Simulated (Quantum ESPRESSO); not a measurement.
Runs of Quantum ESPRESSO 7.5 on AgAu. It takes space group P-6m2 (No. 187, hexagonal). The conventional cell has a = 2.935 Å, b = 2.935 Å, c = 4.697 Å, α = 90.00°, β = 90.00°, γ = 120.00°. Au (site symmetry -6m2) is surrounded by 6 Ag at 2.90 Å and 6 Au at 2.94 Å. Ag (site symmetry -6m2) is surrounded by 6 Au at 2.90 Å and 6 Ag at 2.94 Å. The cell comes from a database or a generator and needn't be the stable form of this composition.

```tsv
task	level	potentials or basis	cell	k mesh	cutoff (eV)	SCF threshold	symmetry	form of the LDA correlation	mesh quality	gap on the mesh (eV)	pressure (GPa)	V0 of scaled cells (Å³/atom)	B0 (GPa)
single point	PBEsol	GBRV 1.5 PBEsol	as given	10 × 10 × 6	762	4e-10 Ry	-	-	not flagged	none	-5.2	-	-
single point	PBEsol	GBRV 1.5 PBEsol	atoms moved at random, drawn with an rms of 0.05 Å	10 × 10 × 6	762	4e-10 Ry	-	-	not flagged	none	-5.1	-	-
equation of state	r2SCAN	SG15 PBE 1.2	as given	6 × 6 × 4	952	1e-08 Ry	off	-	coarse	-	-	17.50	124
band structure	PBEsol	GBRV 1.5 PBEsol	as given	10 × 10 × 6	762	4e-10 Ry	-	-	not flagged	none	-5.2	-	-
equation of state	PBEsol	GBRV 1.5 PBEsol	as given	10 × 10 × 6	762	4e-10 Ry	-	-	not flagged	-	-	(a)	142
```

Alike in all rows: no spin polarisation; smearing fermi-dirac 0.05 eV.

Estimate the missing entries.

(a) 16.85.

Caveats: some runs use coarse meshes; the cell was scaled at fixed shape and fractional positions, which overstates the stiffness of a crystal with free parameters, most of all of layers and chains (some runs); the potentials were made for another functional, which shifts forces and pressure (some runs); spin-orbit coupling is left out, which moves the levels of the heavy elements (some runs).

A k mesh can miss the band edges, and the runs leave out spin-orbit coupling on Ag, Au.

A gap of «none» marks a metal or a gap under the smearing width.

Wall-clock times with 2 atoms in the input: PBEsol band structure, 38 s; PBEsol single point (2 runs), 20 to 97 s each; PBEsol equation of state, 2.3 min; r2SCAN equation of state, 17 min. They ran on 2 MPI ranks of Arm Neoverse V2. Launch command of the longest: `OMP_NUM_THREADS=1 mpirun -n 2 pw.x -nk 2 -in pw.in > pw.out`. Each time covers all that its run computed. The hosts were shared with other jobs.
